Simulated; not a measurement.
A run of the program is set up as follows.

input.yaml

```yaml
crystal:
  lattice:
    - [3.12374757, 0.0, 0.0]
    - [0.0, 3.12374757, 0.0]
    - [0.0, 0.0, 3.12374757]
  atoms:
    - { symbol: Zn, position: [0.0, 0.0, 0.0] }
    - { symbol: Ti, position: [0.5, 0.5, 0.5] }
kpoints:
  mp_grid: { grid: [9, 9, 9] }
scf:
  occupations: { method: fermi_dirac, width: 0.05 }
hamiltonian:
  xc: lda
  pseudopotentials: { kind: all_electron, lapw: { basis_error: 0.001 } }
output:
  forces: true
  stress: true
relax:
  f_tol: 0.01
  max_steps: 60
  cell: { p_target: 30.0 }
```

Potentials or basis: all-electron LAPW, scalar-relativistic.

Command:

```console
$ dft run input.yaml --threads 1 --pin off --max-ram 3072MiB --backend cpu --events-out ev --progress --plain --runs-dir out
```

Task: Predict the relaxed cell.

Result: a = 2.910 Å, b = 2.910 Å, c = 2.910 Å, α = 90.00°, β = 90.00°, γ = 90.00°.

Task: Estimate the relaxed volume.

Result: 12.32 Å³/atom.

Final structure:
```
Zn Ti
1.0
     2.90959    0.00000    0.00000
     0.00000    2.90959    0.00000
     0.00000    0.00000    2.90959
Zn Ti
1 1
Direct
  0.00000 0.00000 0.00000
  0.50000 0.50000 0.50000
```

Caveat: the volume moved by over 15 %.

The LDA cell relaxation behind this (2 atoms in its input) took 28 s on one thread of Arm Neoverse V1, with a peak memory of 0.3 GiB. The host was shared, and the program was a development build.
